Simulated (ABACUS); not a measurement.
The system is SiO2.

```
Si O
1.0
     3.97557    2.29530    2.61654
    -3.97557    2.29530    2.61654
     0.00000   -4.59060    2.61654
Si O
3 6
Direct
  0.28433 0.50000 0.71567
  0.50000 0.71567 0.28433
  0.71567 0.28433 0.50000
  0.33352 0.66648 0.00000
  0.66648 0.00000 0.33352
  0.00000 0.33352 0.66648
  0.69051 0.50000 0.30949
  0.50000 0.30949 0.69051
  0.30949 0.69051 0.50000
```

The cell comes from a database or a generator and needn't be the stable form of this composition.

* Program: ABACUS 3.10.1
* Task: relaxation of cell and atoms
* Functional: PBE
* Potentials or basis: PseudoDojo NC SR 0.4.1 PBE standard
* Cutoff: 1361 eV
* Density cutoff: 5442 eV
* Basis: DZP LCAO (the cutoffs set its grid)
* k mesh: 4 × 4 × 4
* Occupations: fermi-dirac, width 0.05 eV
* Spin: no spin polarisation

At the start: pressure 7.3 GPa; volume 15.92 Å³/atom.

Question: Where does the relaxation end?

Answer: Over 22 steps the energy falls by 23.2 meV/atom and the volume is 16.26 Å³/atom (+2.1 %); space group R32 (No. 155, to 0.05 Å).

Step by step:
```
step  energy change (eV)  largest force (eV/Å)  pressure (GPa)  volume (Å³)
   1              0.0000                1.0421            7.27       143.26
   2              0.2053                1.0354           -9.18       159.34
   3             -0.1931                0.1203           -0.48       149.54
   4             -0.1931                0.1202           -0.48       149.54
   5             -0.1971                0.2399           -0.48       149.05
   6             -0.1973                0.1813           -0.49       149.14
   7             -0.2013                0.1010           -0.04       148.29
   8             -0.2016                0.0899            0.12       148.01
   9             -0.2032                0.0790            0.04       147.88
  10             -0.2061                0.0483           -0.19       147.50
  11             -0.2065                0.0393           -0.11       147.40
  12             -0.2071                0.0419            0.12       147.10
  13             -0.2075                0.0391            0.05       147.12
  14             -0.2079                0.0309           -0.18       147.17
  15             -0.2082                0.0250           -0.12       146.98
  16             -0.2084                0.0642           -0.01       146.64
  17             -0.2086                0.0252            0.02       146.48
  18             -0.2087                0.0216            0.04       146.42
  19             -0.2087                0.0164            0.00       146.43
  20             -0.2087                0.0102           -0.07       146.46
  21             -0.2088                0.0093           -0.05       146.43
  22             -0.2088                0.0091            0.01       146.34
```

Final structure:
```xyz
9
Lattice="3.9953 2.3067 2.6464 -3.9953 2.3067 2.6464 0.0000 -4.6134 2.6464" Properties=species:S:1:pos:R:3 pbc="T T T"
Si   -0.8635   -1.4957    3.9696
Si   -0.8635    1.4957    3.9696
Si    1.7271    0.0000    3.9696
O    -1.3921    2.3067    2.6464
O     2.6937    0.0523    2.6464
O    -1.3016   -2.3590    2.6464
O     0.7833    1.3567    3.9696
O     0.7833   -1.3567    3.9696
O    -1.5666    0.0000    3.9696
```

Caveat: the atomic orbitals were generated for these runs and aren't a published set; the basis of atomic orbitals isn't converged, which shifts pressures, moduli and gaps.

Time and hardware: the PBE cell relaxation behind this (9 atoms in its input) took 87 s of wall time on 4 MPI ranks of Intel Xeon 6975P-C (Granite Rapids). Command: `OMP_NUM_THREADS=1 mpirun -np 4 abacus > log`. The host was shared, so the time is rough.
